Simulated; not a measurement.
## Li₂Cr₂H₄O₉ — O-17 NMR of the central transition

Cell: a computed structure from the Materials Project (it need not be an observed phase) whose atoms were relaxed with PBE, the cell held.

```cif
data_Li2Cr2H4O9
_symmetry_space_group_name_H-M 'C2/c'
_symmetry_Int_Tables_number 15
_cell_length_a 7.6142
_cell_length_b 7.8456
_cell_length_c 12.9730
_cell_angle_alpha 90.000
_cell_angle_beta 96.357
_cell_angle_gamma 90.000
loop_
_atom_site_label
_atom_site_type_symbol
_atom_site_symmetry_multiplicity
_atom_site_Wyckoff_symbol
_atom_site_fract_x
_atom_site_fract_y
_atom_site_fract_z
Li1 Li 4 c 0.2500 0.7500 0.5000
Li3 Li 4 e 0.5000 0.7337 0.7500
Cr Cr 8 f 0.6215 0.3668 0.8593
H9 H 8 f 0.5136 0.9280 0.6031
H13 H 8 f 0.3441 0.9867 0.6481
O17 O 4 e 0.5000 0.4699 0.7500
O19 O 8 f 0.7321 0.2063 0.8197
O23 O 8 f 0.2575 0.0072 0.9145
O27 O 8 f 0.5154 0.3037 0.5628
O31 O 8 f 0.4071 0.8826 0.6304
```

One atom of each set is listed; the run and its k-mesh use a cell of 34 atoms with edges of 5.47, 5.47, 12.97 Å.

The numbers come from a DFT calculation (PBE, plane waves and PAW, scalar-relativistic, 420 eV cutoff, Γ-centred 4×4×2 k-points, Fermi–Dirac smearing 0.02 eV).

O-17 has I = 5/2 and Q = -25.58 mb (Pyykkö 2018); at 35.2 T its Larmor frequency is ν₀ = 203.3 MHz. Only the quadrupole interaction is simulated: positions count from each site's isotropic chemical shift, and J coupling is left out, as are shift anisotropy and dipolar coupling, which fast spinning averages.

Simulated pattern of one O site (fast magic-angle spinning, Gaussian broadening 0.1 kHz):

```csv
offset (kHz),height
-5.913,0
-5.754,0
-5.594,4
-5.434,7
-5.274,8
-5.114,10
-4.954,18
-4.794,19
-4.634,20
-4.474,20
-4.314,21
-4.154,22
-3.994,23
-3.834,25
-3.674,26
-3.514,28
-3.354,31
-3.194,36
-3.034,76
-2.874,100
-2.714,78
-2.554,73
-2.394,82
-2.234,83
-2.074,63
-1.914,54
-1.754,49
-1.594,45
-1.434,41
-1.275,39
-1.115,36
-0.955,34
-0.795,33
-0.635,31
-0.475,30
-0.315,29
-0.155,27
0.005,7
0.165,0
0.325,0
```

Question: Which |C_Q| and η does the pattern imply?

Answer: The pattern spans 5.56 kHz before broadening and its centre of gravity is at -2.44 kHz, which fixes P_Q; the places of the horns and steps fix η. That gives P_Q = 9.09 MHz, |C_Q| = 8.30 MHz and η = 0.78, the values that the calculation gives site O31 (2 H at 0.99 Å, 2 Li at 2.01–2.22 Å). The other sites have |C_Q| = 3.73, 2.64, 2.83, 2.53 MHz. The sign of C_Q can't be read from the pattern.

The relaxation (5 steps) took 2.7 min of wall time (2.7 min of CPU time) and 1 GiB at its peak, on 1 thread of Intel Xeon Platinum 8488C (Sapphire Rapids) (x86_64; 4 cores open to the job, memory cap 3.0 GiB, no GPU), a shared host with a load of 0.4 a core.
